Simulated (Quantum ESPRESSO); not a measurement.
Crystal: YSn3.

```
CELL_PARAMETERS angstrom
4.70033 0.00000 0.00000
0.00000 4.70033 0.00000
0.00000 0.00000 4.70033
ATOMIC_POSITIONS crystal
Sn 0.00000 0.50000 0.50000
Sn 0.50000 0.00000 0.50000
Sn 0.50000 0.50000 0.00000
Y 0.00000 0.00000 0.00000
```

The cell is a database's computed one.

* Program: Quantum ESPRESSO 7.5
* Task: phonons
* Functional: rPW86PBE
* Dispersion: rVV10
* Potentials or basis: JTH 2.0 PBE
* Cutoff: 490 eV
* Density cutoff: 2939 eV
* k mesh: 4 × 4 × 4, shifted
* Occupations: methfessel-paxton, width 0.2 eV
* Spin: no spin polarisation
* rVV10 parameter b: 6.3
* Mixing beta: 0.5
* Most SCF iterations: 120
* SCF threshold: 8e-10 Ry
* Mixing mode: local-TF
* Mixing ndim: 16
* Diago david ndim: 4

The cell and the atoms were relaxed first, to 26.82 Å³/atom (a = 4.752 Å, b = 4.752 Å, c = 4.752 Å, α = 90.00°, β = 90.00°, γ = 90.00°), and the response was taken there.

At Γ the optical frequencies are 83 83 83 89 89 89 141 141 141 cm⁻¹, at a pressure of 0.0 GPa.

**Question.** How do the modes respond when the cell is scaled evenly, at fixed shape?

**Answer.** The highest mode has a Grüneisen parameter of 2.06 and moves by +5.1 cm⁻¹ per GPa. None of the listed modes softens on compression. The pressures give a bulk modulus of about 57 GPa.

Frequencies at 99 % and 101 % of the volume (pressures 0.6 and -0.5 GPa), ions relaxed:
| mode | 99 % (cm⁻¹) | 101 % (cm⁻¹) | Grüneisen parameter |
| --- | --- | --- | --- |
| 4 | 84.2 | 81.2 | 1.82 |
| 5 | 84.2 | 81.2 | 1.82 |
| 6 | 84.2 | 81.2 | 1.82 |
| 7 | 91.0 | 87.5 | 1.99 |
| 8 | 91.0 | 87.5 | 1.99 |
| 9 | 91.0 | 87.5 | 1.99 |
| 10 | 143.9 | 138.1 | 2.06 |
| 11 | 143.9 | 138.1 | 2.06 |
| 12 | 143.9 | 138.1 | 2.06 |

Modes are matched by their order; those that don't vary smoothly over the three volumes are left out.

Caveat: the k mesh is coarse; the mesh is thin for the phonons of a metal; the potentials were made for another functional, which shifts forces and pressure; the cutoff is low for these files, which shifts pressure and relaxed volume; pairwise dispersion overbinds metals, which lowers pressure and volume.

The Quantum ESPRESSO run behind this took 43 min of wall time on one thread of Arm Neoverse V2. The host was shared, so the time is rough.
